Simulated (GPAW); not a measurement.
Runs of GPAW 26.7.0 on SiC (Moissanite 3C). Symmetry: F-43m, No. 216, cubic system. The conventional cell has a = 4.358 Å, b = 4.358 Å, c = 4.358 Å, α = 90.00°, β = 90.00°, γ = 90.00°. Around Si (site symmetry -43m) lie 4 C at 1.89 Å. C (site symmetry -43m) has 4 Si at 1.89 Å as nearest neighbours. 

```tsv
task	level	potentials or basis	cell	k mesh	cutoff (eV)	smearing	maxiter	band path	band points	hybrids on these orbitals	oneshot functional	other keys	gap on the mesh (eV)	pressure (GPa)
band structure	PBEsol	PAW data sets generated in the run's folder for this functional, pw	as given	10 × 10 × 10	800	fermi-dirac 0.05 eV	150	GXWKGLUWLK,UX	60	-	-	-	1.24	1.0
single point	PBE	GPAW PAW data sets (gpaw-data 1.2.1), pw	as given	10 × 10 × 10	700	fermi-dirac 0.05 eV	50	-	-	-	-	several, not listed	1.35	4.6
one-shot levels of the hybrid HSE06	PBE	GPAW PAW data sets (gpaw-data 1.2.1), pw	as given	6 × 6 × 6	600	fermi-dirac 0.05 eV	150	-	-	["HSE06", "PBE0", "EXX"]	HSE06	-	(b)	4.8
band structure	PBE	SG15 ONCV 1.2, pw	as given	10 × 10 × 10	1100	fermi-dirac 0.05 eV	150	GXWKGLUWLK,UX	60	-	-	-	1.38	(c)
band structure	MS2	GPAW PAW data sets (gpaw-data 1.2.1), pw	as given	10 × 10 × 10	800	fermi-dirac 0.05 eV	150	GXWKGLUWLK,UX	60	-	-	-	(a)	0.8
band structure	SCAN	GPAW PAW data sets (gpaw-data 1.2.1), pw	as given	10 × 10 × 10	800	fermi-dirac 0.05 eV	150	GXWKGLUWLK,UX	100	-	-	-	1.70	0.2
single point	PBEsol	PAW data sets generated in the run's folder for this functional, pw	the cell as VASP's run set it	10 × 10 × 10	800	gaussian 0.1 eV	150	-	-	-	-	-	1.24	1.0
```

Alike in all rows: no spin polarisation.

**Question.** Estimate the missing entries.

**Answer.** (a) 1.67; (b) 1.34; (c) 3.5.

Caveats: the cutoff is short for stress and forces, so pressures can be off by a GPa or more (some runs); the PAW data sets were made with another functional, which shifts forces and pressure a little (some runs); energy and the plain gap are those of the semilocal run (some runs); the hybrids' values are one shot on its orbitals and mesh (some runs).

A k mesh can miss the band edges.

Cost: 7 timed runs behind this (inputs of 2 atoms) took 7 s to 5.3 min of wall time each (median 39 s), on one thread of various Arm Neoverse processors. For example: PBE single point, 7 s; PBEsol single point, 15 s; PBE band structure, 29 s; PBEsol band structure, 39 s; MS2 band structure, 2.1 min; SCAN band structure, 2.6 min. This isn't a like-for-like benchmark. The hosts were shared with other jobs.
